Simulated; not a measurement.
Rb3B12H12I: do the settings matter for the field gradients?

This input was run with an electronic-structure code:

```yaml
crystal:
  lattice:
    - [5.2367047945, 3.0234129228, 3.9389731531]
    - [-5.2367047945, 3.0234129228, 3.9389731531]
    - [0.0, -6.0468258455, 3.9389731531]
  atoms:
    - { symbol: Rb, position: [0.5, 0.0, 0.5] }
    - { symbol: Rb, position: [0.5, 0.5, 0.0] }
    - { symbol: Rb, position: [0.0, 0.5, 0.5] }
    - { symbol: B, position: [0.843559, 0.118639, 0.118639] }
    - { symbol: B, position: [0.156441, 0.881361, 0.881361] }
    - { symbol: B, position: [0.881361, 0.881361, 0.156441] }
    - { symbol: B, position: [0.881361, 0.156441, 0.881361] }
    - { symbol: B, position: [0.057386, 0.227266, 0.057386] }
    - { symbol: B, position: [0.057386, 0.057386, 0.227266] }
    - { symbol: B, position: [0.227266, 0.057386, 0.057386] }
    - { symbol: B, position: [0.772734, 0.942614, 0.942614] }
    - { symbol: B, position: [0.942614, 0.772734, 0.942614] }
    - { symbol: B, position: [0.942614, 0.942614, 0.772734] }
    - { symbol: B, position: [0.118639, 0.843559, 0.118639] }
    - { symbol: B, position: [0.118639, 0.118639, 0.843559] }
    - { symbol: H, position: [0.796203, 0.267268, 0.796203] }
    - { symbol: H, position: [0.796203, 0.796203, 0.267268] }
    - { symbol: H, position: [0.267268, 0.796203, 0.796203] }
    - { symbol: H, position: [0.732732, 0.203797, 0.203797] }
    - { symbol: H, position: [0.902323, 0.611231, 0.902323] }
    - { symbol: H, position: [0.902323, 0.902323, 0.611231] }
    - { symbol: H, position: [0.611231, 0.902323, 0.902323] }
    - { symbol: H, position: [0.388769, 0.097677, 0.097677] }
    - { symbol: H, position: [0.097677, 0.388769, 0.097677] }
    - { symbol: H, position: [0.097677, 0.097677, 0.388769] }
    - { symbol: H, position: [0.203797, 0.732732, 0.203797] }
    - { symbol: H, position: [0.203797, 0.203797, 0.732732] }
    - { symbol: I, position: [0.5, 0.5, 0.5] }
kpoints:
  mp_grid: { grid: [5, 5, 5] }
scf:
  occupations: { method: fermi_dirac, width: 0.05 }
hamiltonian:
  xc: pbesol
  pseudopotentials: { kind: paw }
output:
  forces: true
  stress: true
  populations: true
  efg:
    quadrupole_moments_barn: { Rb: 0.1335, B: 0.04059, H: 0.00285783, I: -0.68822 }
    contact_densities: true
```

```sh
dft run input.yaml --threads 1 --pin off --max-ram 2560MiB --backend cpu --events-out ev --progress --plain --runs-dir out
```

It converged. Of its output the block on the nuclei alone is shown, without the SCF iterations, energies, forces and stress (one atom of each set):

```
--- PAW observables at the nuclei: V_zz in 10²¹ V/m², potentials from the cell's mean, atoms counted from 1 ---
  atom   1  Rb V_zz =    -2.602036   η = 0.1914   by run symmetry: allowed   C_q = -8.3994 MHz
            electrostatic potential = -5302.057397 V   contact ρ = 361340.924874 e/Å³
  atom   4  B  V_zz =    -0.672416   η = 0.0115   by run symmetry: allowed   C_q = -0.6600 MHz
            electrostatic potential = -320.772519 V   contact ρ = 481.288080 e/Å³
  atom   8  B  V_zz =    -0.769431   η = 0.0276   by run symmetry: allowed   C_q = -0.7552 MHz
            electrostatic potential = -320.861651 V   contact ρ = 481.310580 e/Å³
  atom  16  H  V_zz =    +1.922496   η = 0.0199   by run symmetry: allowed   C_q = +0.1328 MHz
            electrostatic potential = -39.211282 V   contact ρ = 3.056832 e/Å³
  atom  20  H  V_zz =    +1.956705   η = 0.0423   by run symmetry: allowed   C_q = +0.1352 MHz
            electrostatic potential = -39.349202 V   contact ρ = 3.064954 e/Å³
  atom  28  I  V_zz =    -2.623635   η = 0.0000   by run symmetry: allowed   C_q = +43.6601 MHz
            electrostatic potential = -8883.781467 V   contact ρ = 1601665.941107 e/Å³
```

Question: Can these gradients be trusted, and how do they compare with a run on standard settings?

Answer: As results of these settings, within the limits told below. Against the standard input the change is `hamiltonian.xc`: pbe → pbesol. A site carries the number of its first atom; V_zz in 10²¹ V/m².

```
site  V_zz standard  η standard  V_zz here  η here
  Rb          -2.83        0.20      -2.60    0.19
  B4          -0.65        0.01      -0.67    0.01
  B8          -0.75        0.03      -0.77    0.03
 H16           1.90        0.02       1.92    0.02
 H20           1.93        0.04       1.96    0.04
   I          -2.80        0.00      -2.62    0.00
```

The largest change of V_zz is on Rb, from -2.83 to -2.60. In per cent, |V_zz| changes by -8 on Rb, +2 to +3 on B, +1 on H, -6 on I (all sites that start above 0.5). At these positions the changed run has forces up to 0.3 eV/Å, so its atoms aren't at their own equilibrium. SCF iterations: 7 and 7.

On the reference run: Without spin–orbit coupling the gradients at and beside I can be off by some per cent, at some sites by more.

Cost: of two timed runs behind this (inputs of 28 atoms), the shorter took 26 s of wall time and the longer 29 s, on one thread of Intel Xeon 6975P-C (Granite Rapids). The hosts were shared, and the program was a development build.
